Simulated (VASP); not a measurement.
A run of VASP 6.6.1 is set up as follows.

File INCAR:

```
PREC = Accurate
ENCUT = 520
EDIFF = 1E-7
ISMEAR = -1
SIGMA = 0.05
LREAL = F
LASPH = T
NELM = 80
ALGO = Normal
ISIF = 2
LWAVE = F
LCHARG = F
GGA = PS
NBANDS = 31
```

The input KPOINTS:

```
Automatic mesh
0
Gamma
  7 7 7
```

Contents of POSCAR:

```
InAg3
1.0
    4.1440000000      0.0000000000      0.0000000000
    0.0000000000      4.1440000000      0.0000000000
    0.0000000000      0.0000000000      4.1440000000
In Ag
1 3
Direct
   -0.0079370000      0.0030000000      0.0014550000
    0.4868450000      0.4868800000      0.0091990000
    0.4982670000      0.0031130000      0.5079480000
   -0.0075930000      0.5019240000      0.5034080000
```

Potentials or basis: VASP PAW PBE potentials, release 64 (In_d, Ag).

The run is started by

```sh
$ cat potpaw_PBE.64/In_d/POTCAR potpaw_PBE.64/Ag/POTCAR > POTCAR
$ mpirun -np 1 vasp_std > vasp.out
```

Problem. Estimate the band gap on the k mesh.

Solution. None (metal or under the smearing width).

Problem. Predict the largest force.

Solution. 0.307 eV/Å.

Problem. Predict the pressure.

Solution. -0.4 GPa.

Forces on the atoms (eV/Å):
```
In   0.009 -0.185  0.081
Ag   0.082  0.290 -0.056
Ag  -0.094 -0.163 -0.047
Ag   0.003  0.058  0.023
```

Caveat: the PAW data sets were made with another functional, which shifts forces and pressure a little.

Run time: the PBEsol single point behind this (4 atoms in its input) took 3.7 min of wall time on one MPI rank of Intel Xeon Platinum 8488C (Sapphire Rapids). The host was shared with other jobs.
